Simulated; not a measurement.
# A crystal of composition ScHO2 at more than one level of theory

Plane-wave PAW calculations, scalar-relativistic unless spin-orbit coupling is named; Γ-centred meshes, relaxations with the symmetry kept. Pressure is positive in compression. No spin polarisation at the first level.

Plane waves to 420 eV, a k mesh through Γ of 6×6×6 on the computed 8-atom cell and Gaussian smearing (0.02 eV); no spin polarisation.

Structure relaxed with PBE+D3(BJ):

```yaml
crystal:
  lattice:
    - [1.62510, -6.40802, 0.00000]
    - [1.62510, 6.40802, 0.00000]
    - [0.00000, 0.00000, 4.02660]
  atoms:
    - { symbol: Sc, position: [0.32492, 0.67508, 0.75077] }
    - { symbol: Sc, position: [0.67508, 0.32492, 0.25077] }
    - { symbol: H, position: [0.98511, 0.01489, 0.56268] }
    - { symbol: H, position: [0.01489, 0.98511, 0.06268] }
    - { symbol: O, position: [0.71429, 0.28571, 0.74997] }
    - { symbol: O, position: [0.28571, 0.71429, 0.24997] }
    - { symbol: O, position: [0.93215, 0.06785, 0.74718] }
    - { symbol: O, position: [0.06785, 0.93215, 0.24718] }
```

```tsv
level	cell	cutoff (eV)	k mesh	primitive cell	V (Å³/atom)	P (GPa; residual where relaxed)	gap on mesh (eV)
PBE+D3(BJ)	relaxed	420	6×6×6	a = 6.61 Å, b = 6.61 Å, c = 4.03 Å, α = 90.00°, β = 90.00°, γ = 151.54°	10.5	-0.04	4.48
HSE06	same cell	420	6×6×4	a = 6.61 Å, b = 6.61 Å, c = 4.03 Å, α = 90.00°, β = 90.00°, γ = 151.54°	10.5	-1.17	6.29
```

Cost: 2 runs of about 5 core-minutes in all, on Arm Neoverse V2 (shared hosts).